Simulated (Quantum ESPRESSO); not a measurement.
Set up this calculation in Quantum ESPRESSO 7.5, as the native input.

- Task: band structure
- Functional: PBEsol
- Potentials or basis: PseudoDojo 0.4.1 SR PBEsol standard
- Cutoff: 1170 eV
- Density cutoff: 4680 eV
- k mesh: 7 × 7 × 7
- Occupations: fermi-dirac, width 0.05 eV
- Spin: no spin polarisation
- Mixing beta: 0.5
- Most SCF iterations: 120
- SCF threshold: 8e-10 Ry

Crystal: TlBiSe2.

```
Bi Tl Se
1.0
     2.14116    1.23620    7.58498
    -2.14116    1.23620    7.58498
     0.00000   -2.47240    7.58498
Bi Tl Se
1 1 2
Direct
  0.00000 0.00000 0.00000
  0.50000 0.50000 0.50000
  0.26120 0.26120 0.26120
  0.73880 0.73880 0.73880
```

The cell comes from a database or a generator and needn't be the stable form of this composition.

One way to write it, as run:

pw.in

```
&CONTROL
  calculation = 'scf'
  prefix = 'pwscf'
  outdir = './tmp'
  pseudo_dir = './pseudo'
  tprnfor = .true.
  tstress = .true.
  disk_io = 'low'
/
&SYSTEM
  ibrav = 0
  celldm(1) = 8
  nat = 4
  ntyp = 3
  ecutwfc = 86
  nbnd = 40
  occupations = 'smearing'
  smearing = 'fd'
  degauss = 0.00367493
/
&ELECTRONS
  conv_thr = 8d-10
  electron_maxstep = 120
  mixing_beta = 0.5
/
ATOMIC_SPECIES
Bi   208.9804 Bi.upf
Tl   204.3800 Tl.upf
Se    78.9710 Se.upf
CELL_PARAMETERS alat
  0.5057767410388   0.2920103375886   1.7916920205844
 -0.5057767410388   0.2920103375886   1.7916920205844
  0.0000000000000  -0.5840206751773   1.7916920205844
ATOMIC_POSITIONS crystal
Bi     0.0000000000    0.0000000000    0.0000000000
Tl     0.5000000000    0.5000000000    0.5000000000
Se     0.2611963700    0.2611963700    0.2611963700
Se     0.7388036300    0.7388036300    0.7388036300
K_POINTS automatic
7 7 7 0 0 0
```

bands.in

```
&CONTROL
  calculation = 'bands'
  prefix = 'pwscf'
  outdir = './tmp'
  pseudo_dir = './pseudo'
  disk_io = 'low'
  verbosity = 'high'
/
&SYSTEM
  ibrav = 0
  celldm(1) = 8
  nat = 4
  ntyp = 3
  ecutwfc = 86
  nbnd = 40
  occupations = 'smearing'
  smearing = 'fd'
  degauss = 0.00367493
/
&ELECTRONS
  conv_thr = 1d-08
  electron_maxstep = 120
  mixing_beta = 0.5
  diago_full_acc = .true.
  startingwfc = 'random'
/
ATOMIC_SPECIES
Bi   208.9804 Bi.upf
Tl   204.3800 Tl.upf
Se    78.9710 Se.upf
CELL_PARAMETERS alat
  0.5057767410388   0.2920103375886   1.7916920205844
 -0.5057767410388   0.2920103375886   1.7916920205844
  0.0000000000000  -0.5840206751773   1.7916920205844
ATOMIC_POSITIONS crystal
Bi     0.0000000000    0.0000000000    0.0000000000
Tl     0.5000000000    0.5000000000    0.5000000000
Se     0.2611963700    0.2611963700    0.2611963700
Se     0.7388036300    0.7388036300    0.7388036300
K_POINTS crystal
60
 0.0000000000  0.0000000000  0.0000000000 1
 0.0625000000  0.0000000000  0.0000000000 1
 0.1250000000  0.0000000000  0.0000000000 1
 0.1875000000  0.0000000000  0.0000000000 1
 0.2500000000  0.0000000000  0.0000000000 1
 0.3125000000  0.0000000000  0.0000000000 1
 0.3750000000  0.0000000000  0.0000000000 1
 0.4375000000  0.0000000000  0.0000000000 1
 0.5000000000  0.0000000000  0.0000000000 1
 0.5000000000  0.0368750064 -0.0368750064 1
 0.5000000000  0.0737500128 -0.0737500128 1
 0.5000000000  0.1106250192 -0.1106250192 1
 0.5000000000  0.1475000256 -0.1475000256 1
 0.5000000000  0.1843750321 -0.1843750321 1
 0.8156249679  0.5000000000  0.1843750321 1
 0.7840624711  0.5000000000  0.2159375289 1
 0.7524999744  0.5000000000  0.2475000256 1
 0.7209374776  0.5000000000  0.2790625224 1
 0.6893749808  0.5000000000  0.3106250192 1
 0.6578124840  0.5000000000  0.3421875160 1
 0.6262499872  0.5000000000  0.3737500128 1
 0.5946874904  0.5000000000  0.4053125096 1
 0.5631249936  0.5000000000  0.4368750064 1
 0.5315624968  0.5000000000  0.4684375032 1
 0.5000000000  0.5000000000  0.5000000000 1
 0.3750000000  0.3750000000  0.3750000000 1
 0.2500000000  0.2500000000  0.2500000000 1
 0.1250000000  0.1250000000  0.1250000000 1
 0.0000000000  0.0000000000  0.0000000000 1
 0.0311079560  0.0000000000 -0.0311079560 1
 0.0622159120  0.0000000000 -0.0622159120 1
 0.0933238680  0.0000000000 -0.0933238680 1
 0.1244318240  0.0000000000 -0.1244318240 1
 0.1555397800  0.0000000000 -0.1555397800 1
 0.1866477360  0.0000000000 -0.1866477360 1
 0.2177556920  0.0000000000 -0.2177556920 1
 0.2488636480  0.0000000000 -0.2488636480 1
 0.2799716040  0.0000000000 -0.2799716040 1
 0.3110795600  0.0000000000 -0.3110795600 1
 0.3421875160  0.0000000000 -0.3421875160 1
 0.6578124840  0.3421875160  0.0000000000 1
 0.6183593630  0.3816406370  0.0000000000 1
 0.5789062420  0.4210937580  0.0000000000 1
 0.5394531210  0.4605468790  0.0000000000 1
 0.5000000000  0.5000000000  0.0000000000 1
 0.6578124840  0.6578124840  0.1843750321 1
 0.6420312356  0.6420312356  0.2159375289 1
 0.6262499872  0.6262499872  0.2475000256 1
 0.6104687388  0.6104687388  0.2790625224 1
 0.5946874904  0.5946874904  0.3106250192 1
 0.5789062420  0.5789062420  0.3421875160 1
 0.5631249936  0.5631249936  0.3737500128 1
 0.5473437452  0.5473437452  0.4053125096 1
 0.5315624968  0.5315624968  0.4368750064 1
 0.5157812484  0.5157812484  0.4684375032 1
 0.5000000000  0.5000000000  0.5000000000 1
 0.5000000000  0.0000000000  0.0000000000 1
 0.6052083226  0.1140625053  0.1140625053 1
 0.7104166453  0.2281250107  0.2281250107 1
 0.8156249679  0.3421875160  0.3421875160 1
```

Potentials or basis: PseudoDojo 0.4.1 SR PBEsol standard.

Launch:

```bash
$ OMP_NUM_THREADS=1 mpirun -n 2 pw.x -nk 2 -in pw.in > pw.out
$ OMP_NUM_THREADS=1 mpirun -n 2 pw.x -nk 2 -in bands.in > bands.out
```

It gave:

The pressure is -1.6 GPa and the largest force is 0.054 eV/Å. The band gap on the k mesh is 0.13 eV, direct. The band gap along the path is 0.13 eV, direct.

Caveat: spin-orbit coupling is left out, which as a rule narrows the gap of such compounds by several tenths of an eV.

Wall time 9.4 min on 2 MPI ranks on Intel(R) Xeon(R) 6975P-C (Granite Rapids) (shared host), peak memory 0.76 GiB a rank.
